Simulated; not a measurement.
# O: one input, then a changed one

The geometry is COD entry 9017498, unchecked; take it as a test cell.

First run: DFT, PBE, all-electron PAW with datasets made for the crystal, scalar-relativistic.

Command: `dft run input.yaml --threads 1 --pin off --max-ram 4096MiB --backend cpu --events-out ev --progress --plain --runs-dir out` The run took 32 s on 1 thread of Arm Neoverse V1, on a shared host, peak memory 0.68 GiB.

```yaml
crystal:
  lattice:
    - [2.5609995414, 0.0, 0.0]
    - [-1.2804997707, 2.2178906619, 0.0]
    - [0.0, 0.0, 6.575]
  atoms:
    - { symbol: O, position: [0.3333333333, 0.6666666667, 0.161] }
    - { symbol: O, position: [0.6666666667, 0.3333333333, 0.661] }
    - { symbol: O, position: [0.3333333333, 0.6666666667, 0.339] }
    - { symbol: O, position: [0.6666666667, 0.3333333333, 0.839] }
kpoints:
  mp_grid: { grid: [13, 13, 5] }
  band_path:
    path:
      - [0.0, 0.0, 0.0]
      - [0.5, 0.0, 0.0]
      - [0.3333333333, 0.3333333333, 0.0]
      - [0.0, 0.0, 0.0]
      - [0.0, 0.0, 0.5]
      - [0.5, 0.0, 0.5]
      - [0.3333333333, 0.3333333333, 0.5]
      - [0.0, 0.0, 0.5]
      - [0.5, 0.0, 0.5]
    npoints: 8
scf:
  occupations: { method: fermi_dirac, width: 0.03 }
hamiltonian:
  xc: pbe
  pseudopotentials: { kind: all_electron, datasets: crystal }
output:
  forces: true
  stress: true
  eigenvalues: true
  efg: { contact_densities: true }
```

Result: converged; pressure 17.18 GPa; largest force 3.083 eV/Å; no gap on the k mesh; 7 SCF iterations.

Solid oxygen carries moments on its molecules; these runs leave spin out.

The input is then changed:

```diff
@@ -10,5 +10,5 @@
     - { symbol: O, position: [0.6666666667, 0.3333333333, 0.839] }
 kpoints:
-  mp_grid: { grid: [13, 13, 5] }
+  mp_grid: { grid: [6, 6, 2] }
   band_path:
     path:
```

Q: What does the second run give?

A: It converged; energy at zero smearing -1.5 meV/atom from the first run; pressure 17.12 GPa; largest force 3.108 eV/Å; no gap on the k mesh; 6 SCF iterations.
